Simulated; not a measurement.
# P₃Ir — Ir-191 nuclear quadrupole resonance

Cell: a Materials Project structure (computed, not necessarily an observed phase), atoms as given.

Space group Im-3 (No. 204); a = 8.0437 Å.

```
site  Wyckoff  site symmetry       x       y       z
   P      24g            m..  0.6455  0.0000  0.1388
  Ir       8c           .-3.  0.7500  0.2500  0.2500
```

One atom of each set is listed; the run and its k-mesh use a cell of 16 atoms with edges of 6.97, 6.97, 6.97 Å.

Level of theory: DFT, PBE, plane waves and PAW (field gradients read without the response of the frozen cores, which leaves them typically 4 to 6 % off), scalar-relativistic, 420 eV cutoff, Γ-centred 6×6×6 k-points, Fermi–Dirac smearing 0.05 eV.

Ir-191: I = 3/2, Q = 816.0 mb (year-2017 value). Static lattice, zero field.

Task: Predict the zero-field Ir-191 lines of each site.

Result: For I = 3/2 there is one line, ν = (|C_Q|/2)(1 + η²/3)^½.

```json
{"site": "Ir", "atoms": "4", "V_zz (10²¹ V/m²)": "-3.06", "C_Q (MHz)": "-60.4", "η": "0.00", "line frequencies (MHz)": "30.2"}
```

Task: And for ¹⁹³Ir (I = 3/2, Q = 751.0 mb) on Ir?

Result: C_Q scales with Q to -55.6 MHz, with lines at 27.8 MHz.

An axis of threefold or higher order runs through Ir, so V_zz lies along it and η is zero.

With no gap above 0.1 eV, as in a metal, the gradients can converge slowly in k. Spin–orbit coupling is left out, which by the program's warning shifts gradients at and beside heavy atoms such as Ir by some per cent, and by up to a factor of two.

Hardware: 1 thread of Intel Xeon Platinum 8488C (Sapphire Rapids) (x86_64; 16 cores open to the job, memory cap 3.0 GiB, no GPU), a shared host with a load of 0.4 a core. Wall time 22 s, CPU time 22 s, peak memory 0.68 GiB.
